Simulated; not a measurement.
Write a Python script for the program, Python API that makes a breakdown of dispersion, smearing and cutoff terms of ScPt, space group Pm-3m. Settings (first run): PBE, PAW, cutoff 340 eV, 8×8×8 k-points, cold smearing of 0.1 eV, D3BJATM dispersion.

```
Sc Pt
1.0
     3.27000    0.00000    0.00000
     0.00000    3.27000    0.00000
     0.00000    0.00000    3.27000
Sc Pt
1 1
Direct
  0.50000 0.50000 0.50000
  0.00000 0.00000 0.00000
```

`scpt.py`:
```python
'''Taking single terms out of the free energy of ScPt.'''

import dft as az


def main() -> None:
    lattice = az.Lattice.of(
        [3.27, 0.0, 0.0],
        [0.0, 3.27, 0.0],
        [0.0, 0.0, 3.27],
    )
    sites = [
        ('Sc', [0.5, 0.5, 0.5]),
        ('Pt', [0.0, 0.0, 0.0]),
    ]
    structure = az.Crystal(lattice=lattice)
    for symbol, position in sites:
        structure = structure.atom(symbol, position)

    calculation = structure.calculation().occupations('Marzari-Vanderbilt', width=0.1).kpoints(8, 8, 8)
    with_term = calculation.functional('pbe', dispersion='d3bjatm').basis(340).cutoff_correction(490).run(threads=1).report
    without = calculation.functional('pbe').basis(340).run(threads=1).report
    finer = calculation.functional('pbe').basis(490).run(threads=1).report
    removed = az.free_energy_without(with_term, az.EnergyTerm.DISPERSION)
    print(f'dispersion term            {with_term["components"]["e_disp"]:.5f} eV')
    print(f'F less dispersion          {removed:.5f} eV, run without it {without["free_energy_ev"]:.5f} eV')
    print(f'F less smearing term       {az.free_energy_without(without, az.EnergyTerm.SMEARING):.5f} eV')
    print(f'estimated gain to 490 eV   {with_term["cutoff_correction"]["energy_ev"]:.5f} eV, found {finer["free_energy_ev"] - without["free_energy_ev"]:.5f} eV')


if __name__ == '__main__':
    main()
```

`python scpt.py` gives:
```text
DeckWarning: basis.ecutwfc = 340 eV is below the records' recommended 420 eV, and the density's cutoff is lower with it unless basis.ecutrho_ratio is high enough to keep the records' density cutoff: compare with a run at a higher cutoff
dispersion term            -1.07483 eV
F less dispersion          -14661.22491 eV, run without it -14661.22491 eV
F less smearing term       -14661.22333 eV
estimated gain to 490 eV   -0.01789 eV, found -0.01798 eV
```
(Warnings from the package without file and line.)

Reading the output:
- Total energies depend on the potentials; only differences at equal settings carry meaning. A total without «per atom» is that of the cell as typed.
- The cutoff lies under the one recommended for these potentials in some of the runs.
- Dispersion corrections can be off by several per cent in the lattices of metals, and by several GPa in the pressure at a fixed cell.
- For a metal this k-point mesh is coarse: on a finer one energies can move by several to tens of meV an atom and pressures by half a GPa or more, differences at one mesh by less.
- Spin-orbit coupling, which matters for elements this heavy, is left out.
- The starting cell is as deposited in a crystallographic database; the results hold for this polymorph, which needn't be the stable one.
- It ran for 2.1 s on 1 thread of Intel(R) Xeon(R) 6975P-C (Granite Rapids), with other jobs on the host, peak memory 0.39 GiB.

(Lines on the test bed's own set-up are left out of the output.)
